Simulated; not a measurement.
# GdB2: a single-point run

The task is a single-point run on GdB2. The structure is shown as the input types it.

Method: DFT, PBE+U, PAW with the program's default frozen-core files, scalar-relativistic (as first typed).

1 further run of the same task is left out (it didn't finish).

## 1. The starting structure

The structure is hexagonal, space group P6/mmm (No. 191). The conventional cell has a = 3.315 Å, b = 3.315 Å, c = 3.936 Å, α = 90.00°, β = 90.00°, γ = 120.00°. Gd (site symmetry 6/mmm) is surrounded by 12 B at 2.75 Å. B (site symmetry -6m2) is surrounded by 3 B at 1.91 Å and 6 Gd at 2.75 Å.

Coordinates:

```xyz
3
Lattice="3.3150 0.0000 0.0000 -1.6575 2.8709 0.0000 0.0000 0.0000 3.9360" Properties=species:S:1:pos:R:3 pbc="T T T"
Gd    0.0000    0.0000    0.0000
B     0.0000    1.9139    1.9680
B     1.6575    0.9570    1.9680
```

## 2. Input and run

The input, input.yaml:

```yaml
crystal:
  lattice:
    - [3.315, 0.0, 0.0]
    - [-1.6575, 2.8708742135, 0.0]
    - [0.0, 0.0, 3.936]
  atoms:
    - { symbol: Gd, position: [0.0, 0.0, 0.0], spin: 7.0 }
    - { symbol: B, position: [0.3333333333, 0.6666666667, 0.5] }
    - { symbol: B, position: [0.6666666667, 0.3333333333, 0.5] }
magnetization:
  spin_polarized: true
kpoints:
  mp_grid: { grid: [12, 12, 9] }
scf:
  occupations: { method: fermi_dirac, width: 0.03 }
  max_iter: 50
hamiltonian:
  xc: pbe
  pseudopotentials: { kind: paw }
  hubbard: { sites: [{ species: Gd, l: f, u_eff: 4 }], projectors: atomic }
output:
  forces: true
  stress: true
  eigenvalues: true
  populations: true
basis:
  ecutwfc: "50 eV"
```

Run with:

```
$ dft run input.yaml --threads 2 --pin off --max-ram 6144MiB --backend cpu --events-out ev --progress --plain --runs-dir out
```

What happens when this is run?

The run converged and reported no error, with warnings (cutoff below recommended, filled band counts differ across k points, seeded moment not kept). It gives a pressure of -1924 GPa, which is large.

Look at the input: basis.ecutwfc is 50 eV. With so few plane waves the basis is incomplete by a wide margin. The potentials' recommended cutoff is 420 eV.

The test: delete basis.ecutwfc (the default then holds).

Of two timed runs behind this (inputs of 3 atoms), the shorter took 0.96 s of wall time and the longer 5.3 s, on 2 threads of Arm Neoverse V2. The hosts were shared, and the program was a development build.
